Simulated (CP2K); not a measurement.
## InTe in CP2K: the effect of functional

Crystal: InTe.

```xyz
2
Lattice="4.3558 0.0000 0.0000 2.1779 3.7722 0.0000 2.1779 1.2574 3.5565" Properties=species:S:1:pos:R:3 pbc="T T T"
Te    4.3558    2.5148    1.7782
In    0.0000    0.0000    0.0000
```

Alike in all runs:

| Property | Result |
| --- | --- |
| Program | CP2K 2026.2 |
| Task | atomic charges |
| Potentials or basis | POTENTIAL_UZH Te GTH-PBE-q6, In GTH-PBE-q13; TZVP-MOLOPT-PBE-GTH basis |
| Density cutoff | 9184 eV |
| k mesh | 8 × 8 × 8 |
| Occupations | fermi-dirac, width 0.05 eV |
| Spin | no spin polarisation |

```tsv
functional	pressure (GPa)
PBE	3.4
LDA	0.3
PBEsol	1.1
BLYP	?
PW91	3.5
RPBE	4.6
MS2	2.2
```

What does the run with functional BLYP give?

Pressure 7.4 GPa.

Caveats: the basis of atomic orbitals isn't converged, which shifts pressures, moduli and gaps; the potentials were made for another functional, which shifts forces and pressure (some runs).

Time and hardware: 7 timed runs behind this (inputs of 2 atoms) took 37 to 98 s of wall time each (median 43 s), on one thread of Arm Neoverse V2. Launch command: `OMP_NUM_THREADS=1 cp2k.psmp -i inte_charges.inp -o inte_charges.out`. The hosts were shared, so the times are rough.
